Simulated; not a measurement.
KHO: relaxation

Launch command:

```bash
dft run input.yaml --threads 2 --pin off --max-ram 3584MiB --backend cpu --events-out ev --progress --plain --runs-dir out
```

The input file (plane waves):

```yaml
crystal:
  lattice:
    - [5.920353, 0.0, 0.0]
    - [0.0, 3.953589, 0.0]
    - [-2.694518, 0.0, 7.260853]
  atoms:
    - { symbol: K, position: [0.764, 0.257, 0.059] }
    - { symbol: K, position: [0.736, 0.757, 0.441] }
    - { symbol: K, position: [0.236, 0.743, 0.941] }
    - { symbol: K, position: [0.264, 0.243, 0.559] }
    - { symbol: H, position: [0.306, 0.139, 0.237] }
    - { symbol: H, position: [0.194, 0.639, 0.263] }
    - { symbol: H, position: [0.694, 0.861, 0.763] }
    - { symbol: H, position: [0.806, 0.361, 0.737] }
    - { symbol: O, position: [0.445, 0.264, 0.211] }
    - { symbol: O, position: [0.055, 0.764, 0.289] }
    - { symbol: O, position: [0.555, 0.736, 0.789] }
    - { symbol: O, position: [0.945, 0.236, 0.711] }
  symmetry: { tolerance: 0.0003 }
kpoints:
  mp_grid: { grid: [3, 5, 3], shift: [0, 0, 0] }
magnetization:
  spin_polarized: false
scf:
  occupations: { method: fermi_dirac }
  lower_state_search: "off"
hamiltonian:
  pseudopotentials: { kind: paw }
  xc: pbe
basis:
  ecutwfc: 420
  fft_grid_basis: typed
relax:
  max_steps: 60
output:
  forces: true
  stress: true
  eigenvalues: true
  bader: true
  populations: true
  elf: true
  write_potential: true
  volumetric_format: npy
  dos:
    e_range: [-12, 8]
    de: 0.05
    projected: { site_lists: { H: [H], K: [K], O: [O] } }
  write_density: true
checkpoint:
  read: saved_state
```

Origin of the cell: a database entry, scaled a little.

The smearing width isn't typed, so it takes its default of 0.1 eV.

The saved state is a converged single point of the same cell.

Excerpt of the output:

```
Warning: output.stress: scf.convergence.dr2_threshold = 1e-7 eV (the SCF's general default) is looser than the 1.2e-9 eV advised for a printed stress (1e-10 eV for each atom of the cell: 12). […]
Pseudopotentials: kind: paw
Pseudopotential: K, paw, valence charge 9, recommended cutoff 420 eV (normal), K.paw
Pseudopotential: H, paw, valence charge 1, recommended cutoff 420 eV (normal), H.paw
Pseudopotential: O, paw, valence charge 6, recommended cutoff 420 eV (normal), O.paw
Functional definition: PBE
  exchange = pbe_x(kappa = kappa, mu = beta*pi^2/3)
  correlation = pbe_c(beta = beta)
Crystal: 12 atoms, lattice volume = 169.952 Å³
Basis set: ecut = 420 eV, 3331 PW (Γ), exchange–correlation on 80×54×108 points (8 copies of the dense FFT grid, shifted against one another)
Bands: 44, of which v1, the nominal top of the filled ones, is band 32 counted from 1 (31 counted from 0)
[… 10 lines left out …]
Initial density: read from a saved state, or passed on in memory by an earlier SCF of this step, an earlier step, the calling program or the single point that the run made first
Functional: x = pbe(κ = 0.804, μ = 0.219515), c = pbe(β = 0.066725)
SCF iter   1: F=—  HF=-8489.964118 eV  Δρ=3.95e-4  dr2=1.24e-4
SCF iter   2: F=—  HF=-8489.965117 eV  Δρ=2.11e-4  dr2=4.12e-5
SCF iter   3: F=—  HF=-8489.965499 eV  Δρ=1.03e-4  dr2=1.63e-5
SCF iter   4: F=—  HF=-8489.965497 eV  Δρ=2.55e-5  dr2=5.00e-7
SCF iter   5: F=-8489.965502 eV  HF=-8489.965501 eV  Δρ=6.97e-6  dr2=3.54e-8
relax step   1: F+E_penalty+E_count = -8489.965502 eV  Δ(F+E_penalty+E_count) = +0.000e0 eV  max|allowed force component| = 2.203e0 eV/Å  Δτ_max = 0.0000 Å  (5 SCF iters, accepted)
relax step   2: F+E_penalty+E_count = -8490.168100 eV  Δ(F+E_penalty+E_count) = -2.026e-1 eV  max|allowed force component| = 1.081e0 eV/Å  Δτ_max = 0.1948 Å  (6 SCF iters, dr2 threshold 1.00e-4 eV, accepted)
relax step   3: F+E_penalty+E_count = -8490.325655 eV  Δ(F+E_penalty+E_count) = -1.576e-1 eV  max|allowed force component| = 4.211e-1 eV/Å  Δτ_max = 0.2000 Å  (6 SCF iters, dr2 threshold 7.30e-5 eV, accepted)
relax step   4: F+E_penalty+E_count = -8490.363510 eV  Δ(F+E_penalty+E_count) = -3.785e-2 eV  max|allowed force component| = 1.807e-1 eV/Å  Δτ_max = 0.0897 Å  (6 SCF iters, dr2 threshold 2.69e-5 eV, accepted)
relax step   5: F+E_penalty+E_count = -8490.368818 eV  Δ(F+E_penalty+E_count) = -5.308e-3 eV  max|allowed force component| = 4.056e-2 eV/Å  Δτ_max = 0.0226 Å  (5 SCF iters, dr2 threshold 4.96e-6 eV, accepted)
relax step   6: F+E_penalty+E_count = -8490.369042 eV  Δ(F+E_penalty+E_count) = -2.244e-4 eV  max|allowed force component| = 3.106e-3 eV/Å  Δτ_max = 0.0052 Å  (5 SCF iters, dr2 threshold 1.03e-7 eV, accepted)
relax step   7: F+E_penalty+E_count = -8490.369042 eV  Δ(F+E_penalty+E_count) = -4.995e-9 eV  max|allowed force component| = 3.088e-3 eV/Å  Δτ_max = 0.0000 Å  (2 SCF iters, accepted)
SCF 7 converged in 2 iterations: F = -8490.369042 eV  dr2 = 2.18e-8
SCF converged after 2 iterations
Free energy (F): -8490.369042 eV
Harris-Foulkes:  -8490.369042 eV  (|F-HF|=1.82e-8)
Internal energy: -8490.369042 eV  (E = F + TS)
E sigma→0 (E₀):  -8490.369042 eV
Fermi energy:    5.051041 eV
--- Per-component energies (eV) ---
  E_band       = -484.196532
  E_kinetic    = 1777.739816
  E_local      = -3695.762253  (includes V_loc(G=0)·N_el)
  E_nonlocal   = 249.520483
  E_hartree    = 1266.639495
  E_xc         = -875.993770
  E_vxc        = -1087.935509  (∫ρ·V_xc dr)
  E_paw        = -3761.885026  (= ΣΔE_a)
  E_vpaw       = -261.042782  (= ΣTr[D̂ρ^β])
  E_aug_tail   = 0.004719  (compensation charges beyond the density's cutoff)
  E_ewald      = -3450.632508
  E_smearing   = -0.000000  (= −TS)
  Σ components = -8490.369042   (vs F -8490.369042, Δ=0.00e0)
--- Forces (eV/Å), atoms counted from 1 ---
  atom   1  K      0.000339    -0.001868     0.000536
  atom   2  K     -0.000339    -0.001868    -0.000536
  atom   3  K     -0.000339     0.001868    -0.000536
  atom   4  K      0.000339     0.001868     0.000536
  atom   5  H      0.003088     0.000561     0.000206
  atom   6  H     -0.003088     0.000561    -0.000206
  atom   7  H     -0.003088    -0.000561    -0.000206
  atom   8  H      0.003088    -0.000561     0.000206
  atom   9  O     -0.002117    -0.000996     0.001020
  atom  10  O      0.002117    -0.000996    -0.001020
  atom  11  O      0.002117     0.000996    -0.001020
  atom  12  O     -0.002117     0.000996     0.001020
  max |Σ_I F_I| component: 2.17e-19 eV/Å
--- Stress (GPa, compression-positive) ---
        0.255476       0.000000       0.128196
        0.000000       0.741363      -0.000000
        0.128192      -0.000000       1.083854
  P = ⅓ Tr σ = 0.6936 GPa (6.936 kbar)
--- Relaxed structure (7 steps of the walk, 7 accepted, 0 SCFs on fresh bases) ---
  F+E_penalty+E_count = -8490.369042 eV   max|allowed force component| = 3.088e-3 eV/Å
  atoms:
    - { symbol: K, position: [0.779232, 0.255229, 0.063920] }
    - { symbol: K, position: [0.720768, 0.755229, 0.436080] }
    - { symbol: K, position: [0.220768, 0.744771, 0.936080] }
    - { symbol: K, position: [0.279232, 0.244771, 0.563920] }
    - { symbol: H, position: [0.307182, 0.125394, 0.233057] }
    - { symbol: H, position: [0.192818, 0.625394, 0.266943] }
    - { symbol: H, position: [0.692818, 0.874606, 0.766943] }
    - { symbol: H, position: [0.807182, 0.374606, 0.733057] }
    - { symbol: O, position: [0.429988, 0.275901, 0.216985] }
    - { symbol: O, position: [0.070012, 0.775901, 0.283015] }
    - { symbol: O, position: [0.570012, 0.724099, 0.783015] }
    - { symbol: O, position: [0.929988, 0.224099, 0.716985] }
--- Löwdin populations: 12 sites ---
  site symbol       q [e]
     0      K      8.1702
     1      K      8.1702
     2      K      8.1702
     3      K      8.1702
     4      H      0.6883
     5      H      0.6883
     6      H      0.6883
     7      H      0.6883
     8      O      7.0130
     9      O      7.0130
    10      O      7.0130
    11      O      7.0130
  spilling = 0.008030 (of n_electrons = 64.000000)
--- Bader charges: 12 sites ---
  site symbol  charge [e]  shift [e]
     0      K      0.8227     0.0000
     1      K      0.8227     0.0000
     2      K      0.8227     0.0000
     3      K      0.8227     0.0000
     4      H      0.5041     0.0009
     5      H      0.5042     0.0010
     6      H      0.5041     0.0009
     7      H      0.5041     0.0010
     8      O     -1.3268     0.0009
     9      O     -1.3268     0.0010
    10      O     -1.3268     0.0009
    11      O     -1.3268     0.0010
  estimated error of the sums over rays = 2.4e-4 e
```

The starting structure.

Space group P2_1/c (No. 14); the run's cell has a = 5.920 Å, b = 3.954 Å, c = 7.745 Å, α = 90.00°, β = 110.36°, γ = 90.00°. Shortest distances: H–O 1.04 Å, H–H 2.12 Å, K–O 2.55 Å, H–K 2.62 Å, O–O 3.25 Å, K–K 3.51 Å.

The relaxed structure.

Space group P2_1/c (No. 14); the run's cell has a = 5.920 Å, b = 3.954 Å, c = 7.745 Å, α = 90.00°, β = 110.36°, γ = 90.00°. Shortest distances: H–O 0.98 Å, H–H 2.14 Å, H–K 2.65 Å, K–O 2.72 Å, O–O 3.08 Å.

- Free energy lowered by: 33.6 meV/atom
- Final pressure: 0.69 GPa
- Relaxation steps listed: 7

Caveats: the SCF threshold is looser than advised for a stress; the database entry stands far from equilibrium and may be faulty; the relaxation held the start's symmetry, so the end may be a saddle point.

The run took 62 s on 2 threads of Arm Neoverse V2 (shared host), peak memory 0.45 GiB, from a saved density.
